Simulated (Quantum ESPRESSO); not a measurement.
# Fe (Fmmm) in Quantum ESPRESSO: reference runs

How does Fe come out in PBEsol? The cell is run as given and disturbed.

All numbers are computed with Quantum ESPRESSO 7.5; they aren't measurements. Logs are shortened: lines on timing, memory, paths and dates and some standing lists are left out, and cuts for length are marked.

## Step 1: The crystal as given

Symmetry: Fmmm, No. 69, orthorhombic system. The conventional cell has a = 2.997 Å, b = 3.883 Å, c = 3.930 Å, α = 90.00°, β = 90.00°, γ = 90.00°. Fe (site symmetry mmm) is surrounded by 12 Fe at 2.45 to 2.76 Å.

## Step 2: Single point, PBEsol, collinear spin, ferromagnetic start

pw.in reads:

```
&CONTROL
  calculation = 'scf'
  prefix = 'pwscf'
  outdir = './tmp'
  pseudo_dir = './pseudo'
  tprnfor = .true.
  tstress = .true.
  disk_io = 'low'
/
&SYSTEM
  ibrav = 0
  celldm(1) = 8
  nat = 1
  ntyp = 1
  ecutwfc = 56
  ecutrho = 448
  nbnd = 17
  occupations = 'smearing'
  smearing = 'fd'
  degauss = 0.00367493
  nspin = 2
  starting_magnetization(1) = 0.1875
/
&ELECTRONS
  conv_thr = 2d-10
  electron_maxstep = 120
  mixing_beta = 0.3
/
ATOMIC_SPECIES
Fe    55.8450 fe_pbesol_v1.5.uspp.F.UPF
CELL_PARAMETERS alat
  0.0000000000000   0.4586695275687   0.4641888203544
  0.3539550832468   0.0000000000000   0.4641888203544
  0.3539550832468   0.4586695275687   0.0000000000000
ATOMIC_POSITIONS crystal
Fe     0.0000000000    0.0000000000    0.0000000000
K_POINTS automatic
13 13 13 0 0 0
```

pp_density.in reads:

```
&INPUTPP
  prefix = 'pwscf'
  outdir = './tmp'
  filplot = 'density.dat'
  plot_num = 0
/
&PLOT
  nfile = 1
  filepp(1) = 'density.dat'
  iflag = 3
  output_format = 6
  fileout = 'density.cube'
/
```

pp_potential.in reads:

```
&INPUTPP
  prefix = 'pwscf'
  outdir = './tmp'
  filplot = 'potential.dat'
  plot_num = 11
/
&PLOT
  nfile = 1
  filepp(1) = 'potential.dat'
  iflag = 3
  output_format = 6
  fileout = 'potential.cube'
/
```

pp_spin.in reads:

```
&INPUTPP
  prefix = 'pwscf'
  outdir = './tmp'
  filplot = 'spin.dat'
  plot_num = 6
/
&PLOT
  nfile = 1
  filepp(1) = 'spin.dat'
  iflag = 3
  output_format = 6
  fileout = 'spin.cube'
/
```

Potentials or basis: GBRV 1.5 PBEsol.

Started as:

```sh
$ OMP_NUM_THREADS=1 mpirun -n 2 pw.x -nk 2 -in pw.in > pw.out
$ OMP_NUM_THREADS=1 mpirun -n 1 pp.x -in pp_density.in > pp_density.out
$ OMP_NUM_THREADS=1 mpirun -n 1 pp.x -in pp_potential.in > pp_potential.out
$ OMP_NUM_THREADS=1 mpirun -n 1 pp.x -in pp_spin.in > pp_spin.out
```

pw.out:

```text
This program is part of the open-source Quantum ESPRESSO suite
     for quantum simulation of materials; please cite
         "P. Giannozzi et al., J. Phys.:Condens. Matter 21 395502 (2009);
         "P. Giannozzi et al., J. Phys.:Condens. Matter 29 465901 (2017);
         "P. Giannozzi et al., J. Chem. Phys. 152 154105 (2020);
     in publications or presentations arising from this work. More details at

     Message from routine setup:
     using ibrav=0 with symmetry is DISCOURAGED, use correct ibrav instead

     K-points division:     npool     =       2
     Subspace diagonalization in iterative solution of the eigenvalue problem:
     a serial algorithm will be used

     G-vector sticks info
     --------------------
     sticks:   dense  smooth     PW     G-vecs:    dense   smooth      PW
     Sum         713     359    125                12347     4361     875

     Using Slab Decomposition

     bravais-lattice index     =            0
     lattice parameter (alat)  =       8.0000  a.u.
     unit-cell volume          =      77.1690 (a.u.)^3
     number of atoms/cell      =            1
     number of atomic types    =            1
     number of electrons       =        16.00
     number of Kohn-Sham states=           17
     kinetic-energy cutoff     =      56.0000  Ry
     charge density cutoff     =     448.0000  Ry
     scf convergence threshold =      2.0E-10
     mixing beta               =       0.3000
     number of iterations used =            8  plain     mixing
     Exchange-correlation= SLA  PW   PSX  PSC
                           (   1   4  10   8   0   0   0)

     celldm(1)=   8.000000  celldm(2)=   0.000000  celldm(3)=   0.000000
     celldm(4)=   0.000000  celldm(5)=   0.000000  celldm(6)=   0.000000

     crystal axes: (cart. coord. in units of alat)
               a(1) = (   0.000000   0.458670   0.464189 )
               a(2) = (   0.353955   0.000000   0.464189 )
               a(3) = (   0.353955   0.458670   0.000000 )

     reciprocal axes: (cart. coord. in units 2 pi/alat)
               b(1) = ( -1.412609  1.090109  1.077148 )
               b(2) = (  1.412609 -1.090109  1.077148 )
               b(3) = (  1.412609  1.090109 -1.077148 )

     PseudoPot. # 1 for Fe read from file:
     fe_pbesol_v1.5.uspp.F.UPF
     Pseudo is Ultrasoft + core correction, Zval = 16.0
     Generated by new atomic code, or converted to UPF format
     Using radial grid of  861 points,  6 beta functions with:
                l(1) =   0
                l(2) =   0
                l(3) =   1
                l(4) =   1
                l(5) =   2
                l(6) =   2
     Q(r) pseudized with  8 coefficients,  rinner =    1.000   1.000   1.000
                                                       1.000   1.000

     atomic species   valence    mass     pseudopotential
     Fe               16.00    55.84500     Fe( 1.00)

     Starting magnetic structure
     atomic species   magnetization
     Fe              0.188

      8 Sym. Ops., with inversion, found

   Cartesian axes

     site n.     atom                  positions (alat units)
         1        Fe     tau(   1) = (   0.0000000   0.0000000   0.0000000  )

     number of k points=   343  Fermi-Dirac smearing, width (Ry)=  0.0037

     Number of k-points >= 100: set verbosity='high' to print them.

     Dense  grid:    12347 G-vectors     FFT dimensions: (  36,  32,  32)

     Smooth grid:     4361 G-vectors     FFT dimensions: (  25,  24,  24)

     Check: negative core charge=   -0.000043
     Generating pointlists ...
     new r_m :   0.2390 (alat units)  1.9119 (a.u.) for type    1

     Initial potential from superposition of free atoms

     starting charge      15.0000, renormalised to      16.0000
     Starting wfcs are   13 randomized atomic wfcs +    4 random wfcs

     Self-consistent Calculation

     iteration #  1     ecut=    56.00 Ry     beta= 0.30
     Davidson diagonalization with overlap
     ethr =  1.00E-02,  avg # of iterations =  5.1

     total energy              =    -249.70843567 Ry
     estimated scf accuracy    <       2.40284359 Ry

     total magnetization       =     1.97 Bohr mag/cell
     absolute magnetization    =     1.98 Bohr mag/cell

     iteration #  2     ecut=    56.00 Ry     beta= 0.30
     Davidson diagonalization with overlap
     ethr =  1.00E-02,  avg # of iterations =  1.8

     total energy              =    -250.18335215 Ry
     estimated scf accuracy    <       0.04383105 Ry

     total magnetization       =     2.49 Bohr mag/cell
     absolute magnetization    =     2.51 Bohr mag/cell

     iteration #  3     ecut=    56.00 Ry     beta= 0.30
     Davidson diagonalization with overlap
     ethr =  2.74E-04,  avg # of iterations =  1.5

     total energy              =    -250.19398951 Ry
     estimated scf accuracy    <       0.00398800 Ry

     total magnetization       =     2.37 Bohr mag/cell
     absolute magnetization    =     2.42 Bohr mag/cell

     iteration #  4     ecut=    56.00 Ry     beta= 0.30
     Davidson diagonalization with overlap
     ethr =  2.49E-05,  avg # of iterations =  2.5

     total energy              =    -250.19383892 Ry
     estimated scf accuracy    <       0.00383886 Ry

     total magnetization       =     2.33 Bohr mag/cell
     absolute magnetization    =     2.42 Bohr mag/cell

     iteration #  5     ecut=    56.00 Ry     beta= 0.30
     Davidson diagonalization with overlap
     ethr =  2.40E-05,  avg # of iterations =  1.6

     total energy              =    -250.19489565 Ry
     estimated scf accuracy    <       0.00137562 Ry

     total magnetization       =     2.28 Bohr mag/cell
     absolute magnetization    =     2.38 Bohr mag/cell

     iteration #  6     ecut=    56.00 Ry     beta= 0.30
     Davidson diagonalization with overlap
     ethr =  8.60E-06,  avg # of iterations =  1.0

     total energy              =    -250.19516675 Ry
     estimated scf accuracy    <       0.00002571 Ry

     total magnetization       =     2.28 Bohr mag/cell
     absolute magnetization    =     2.38 Bohr mag/cell

     iteration #  7     ecut=    56.00 Ry     beta= 0.30
     Davidson diagonalization with overlap
     ethr =  1.61E-07,  avg # of iterations =  1.5

     total energy              =    -250.19516909 Ry
     estimated scf accuracy    <       0.00000396 Ry

     total magnetization       =     2.27 Bohr mag/cell
     absolute magnetization    =     2.38 Bohr mag/cell

     iteration #  8     ecut=    56.00 Ry     beta= 0.30
     Davidson diagonalization with overlap
     ethr =  2.48E-08,  avg # of iterations =  1.0

     total energy              =    -250.19517128 Ry
     estimated scf accuracy    <       0.00000050 Ry

     total magnetization       =     2.27 Bohr mag/cell
     absolute magnetization    =     2.37 Bohr mag/cell

     iteration #  9     ecut=    56.00 Ry     beta= 0.30
     Davidson diagonalization with overlap
     ethr =  3.11E-09,  avg # of iterations =  2.0

     total energy              =    -250.19517139 Ry
     estimated scf accuracy    <       0.00000182 Ry

     total magnetization       =     2.27 Bohr mag/cell
     absolute magnetization    =     2.37 Bohr mag/cell

     iteration # 10     ecut=    56.00 Ry     beta= 0.30
     Davidson diagonalization with overlap
     ethr =  3.11E-09,  avg # of iterations =  1.5

     total energy              =    -250.19517189 Ry
     estimated scf accuracy    <       0.00000003 Ry

     total magnetization       =     2.27 Bohr mag/cell
     absolute magnetization    =     2.37 Bohr mag/cell

     iteration # 11     ecut=    56.00 Ry     beta= 0.30
     Davidson diagonalization with overlap
     ethr =  1.99E-10,  avg # of iterations =  1.4

     total energy              =    -250.19517191 Ry
     estimated scf accuracy    <       0.00000002 Ry

     total magnetization       =     2.27 Bohr mag/cell
     absolute magnetization    =     2.37 Bohr mag/cell

     iteration # 12     ecut=    56.00 Ry     beta= 0.30
     Davidson diagonalization with overlap
     ethr =  9.77E-11,  avg # of iterations =  1.1

     total energy              =    -250.19517192 Ry
     estimated scf accuracy    <          9.0E-10 Ry

     total magnetization       =     2.27 Bohr mag/cell
     absolute magnetization    =     2.37 Bohr mag/cell

     iteration # 13     ecut=    56.00 Ry     beta= 0.30
     Davidson diagonalization with overlap
     ethr =  5.63E-12,  avg # of iterations =  1.5

     Magnetic moment per site  (integrated on atomic sphere of radius R)
     atom   1 (R=0.239)  charge= 14.3787  magn=  2.3080

     End of self-consistent calculation

     Number of k-points >= 100: set verbosity='high' to print the bands.

     the Fermi energy is    17.9151 ev

!    total energy              =    -250.19517193 Ry
     estimated scf accuracy    <          3.5E-11 Ry
     smearing contrib. (-TS)   =      -0.00068178 Ry
     internal energy E=F+TS    =    -250.19449015 Ry

     The total energy is F=E-TS. E is the sum of the following terms:
     one-electron contribution =    -114.01302658 Ry
     hartree contribution      =      66.41018519 Ry
     xc contribution           =     -28.92280605 Ry
     ewald contribution        =    -173.66884271 Ry

     total magnetization       =     2.27 Bohr mag/cell
     absolute magnetization    =     2.37 Bohr mag/cell

     convergence has been achieved in  13 iterations

     Forces acting on atoms (cartesian axes, Ry/au):

     atom    1 type  1   force =     0.00000000    0.00000000    0.00000000

     Total force =     0.000000     Total SCF correction =     0.000000

     Computing stress (Cartesian axis) and pressure

          total   stress  (Ry/bohr**3)                   (kbar)     P=      -86.33
  -0.00089859  -0.00000000   0.00000000         -132.19       -0.00        0.00
  -0.00000000  -0.00037366   0.00000000           -0.00      -54.97        0.00
  -0.00000000   0.00000000  -0.00048826           -0.00        0.00      -71.83

=------------------------------------------------------------------------------=
   JOB DONE.
=------------------------------------------------------------------------------=
```

Run time: 55 s. Hardware: 2 MPI ranks of Arm Neoverse V2, shared host; peak memory 0.22 GiB.

What came out:

| Quantity | Value |
| --- | --- |
| Free energy | -3404.0787 eV |
| Pressure | -8.6 GPa |
| Band gap on the k mesh | none (metal or under the smearing width) |
| Net moment | 2.27 μB per cell |
| Absolute moment | 2.37 μB per cell |
| Site moments | Fe +2.31 μB |
| Valence electrons inside the program's atomic spheres | Fe 14.38 |

## Step 3: Single point, PBEsol, collinear spin, ferromagnetic start (cell strained at random at fixed volume)

pw.in reads:

```
&CONTROL
  calculation = 'scf'
  prefix = 'pwscf'
  outdir = './tmp'
  pseudo_dir = './pseudo'
  tprnfor = .true.
  tstress = .true.
  disk_io = 'nowf'
/
&SYSTEM
  ibrav = 0
  nat = 1
  ntyp = 1
  ecutwfc = 56
  ecutrho = 448
  nbnd = 17
  occupations = 'smearing'
  smearing = 'fd'
  degauss = 0.00367493
  nspin = 2
  starting_magnetization(1) = 0.1875
/
&ELECTRONS
  conv_thr = 2d-10
  electron_maxstep = 120
  mixing_beta = 0.3
/
ATOMIC_SPECIES
Fe    55.8450 fe_pbesol_v1.5.uspp.F.UPF
CELL_PARAMETERS angstrom
   0.0226590000    1.9506370000    1.9837110000
   1.5405890000    0.0377440000    1.9636940000
   1.5343760000    1.9255840000    0.0420320000
ATOMIC_POSITIONS crystal
Fe     0.0014630000   -0.0106580000    0.0032310000
K_POINTS automatic
13 13 13 0 0 0
```

Potentials or basis: GBRV 1.5 PBEsol.

Started as:

```sh
$ OMP_NUM_THREADS=1 mpirun -n 2 pw.x -nk 2 -in pw.in > pw.out
```

It took 2.7 min on 2 MPI ranks of Arm Neoverse V2, shared host; peak memory 0.44 GiB.

The run converged. Its results:

* Free energy: -3404.0639 eV
* Pressure: -8.1 GPa
* Band gap on the k mesh: none (metal or under the smearing width)
* Net moment: 2.28 μB per cell
* Absolute moment: 2.38 μB per cell
* Site moments: Fe +2.31 μB
* Valence electrons inside the program's atomic spheres: Fe 14.35

Stress tensor (GPa, compression positive):
```
-14.33  -0.90  -1.14
 -0.90  -3.73  -2.82
 -1.14  -2.82  -6.23
```

Levels at points of the mesh, in eV from the Fermi level:
Spin up:
```
           k point  band 7  band 8  band 9  band 10  band 11  band 12
(0.00, 0.00, 0.00)   -2.39   -1.99   -1.42    -0.85    22.74    24.40
```
Spin down:
```
           k point  band 3  band 4  band 5  band 6  band 7  band 8  band 9  band 10  band 11  band 12
(0.00, 0.00, 0.00)  -50.99  -50.99   -8.32   -0.60   -0.27    0.31    1.17     1.99    22.65    24.40
```
